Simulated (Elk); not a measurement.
**Core levels of SrTl**

```
Sr Tl
1.0
     4.06285    0.00000    0.00000
     0.00000    4.06285    0.00000
     0.00000    0.00000    4.06285
Sr Tl
1 1
Direct
  0.00000 0.00000 0.00000
  0.50000 0.50000 0.50000
```

Atoms are numbered in the order listed.

The cell is the one relaxed in the Materials Project (mp-2434), not relaxed further here; entries there can be hypothetical.

Level of theory: DFT, PBE, all-electron APW+lo, Dirac cores, scalar-relativistic bands in Elk 11.2.3 with local patches.

Sampling and basis: a Γ-centred 7×7×7 k mesh, Fermi–Dirac smearing of 0.0272 eV, R·Kmax = 8 on the mean sphere radius, lmax = 10, no spin polarisation; local orbitals for empty d or f shells were added to the species files; no run of a second program bears this one out, and levels, gaps and moments can depend on Elk's basis and start.

Levels are Kohn–Sham eigenvalues in eV below the Fermi level. Cores are solved by the Dirac equation on point nuclei, without Breit or QED terms; the bands are scalar-relativistic. These are initial-state values: measured binding energies are usually larger (except deep s levels of the heaviest atoms), while splittings and shifts carry over better.

Sr1 (sphere radius 2.60 bohr, 35.96 e inside): 1s 15925.9, 2s 2151.6, 2p1/2 1957.57, 2p3/2 1889.16, 3s 328.40, 3p1/2 257.94, 3p3/2 247.45, 3d3/2 123.82, 3d5/2 121.98
Tl2 (sphere radius 2.80 bohr, 79.68 e inside): 1s 85488.2, 2s 15205.1, 2p1/2 14592.7, 2p3/2 12526.6, 3s 3626.1, 3p1/2 3350.6, 3p3/2 2891.2, 3d3/2 2437.8, 3d5/2 2339.7, 4s 806.41, 4p1/2 687.78, 4p3/2 576.10, 4d3/2 382.83, 4d5/2 362.00, 4f5/2 112.52, 4f7/2 107.92, 5s 126.64

Task: What are the spin–orbit splittings of the core shells of Sr1?

Result: 2p 68.4 eV, 3p 10.5 eV, 3d 1.8 eV.

Shifts from these values (positive: deeper below the Fermi level) under changes of the run:

```
               change  Sr1 1s (eV)  Sr1 3d5/2 (eV)  Tl2 1s (eV)  Tl2 5s (eV)
volume scaled by 1.04        +0.11           +0.10        -0.02        -0.03
volume scaled by 1.02        +0.05           +0.05        -0.01        -0.02
```

Time and hardware: 3 timed runs behind this (inputs of 2 atoms) took 32 to 70 s of wall time each, on one thread of Arm Neoverse N1 or Arm Neoverse V1. Launch command: `OMP_NUM_THREADS=1 elk`. The hosts were shared with other jobs.
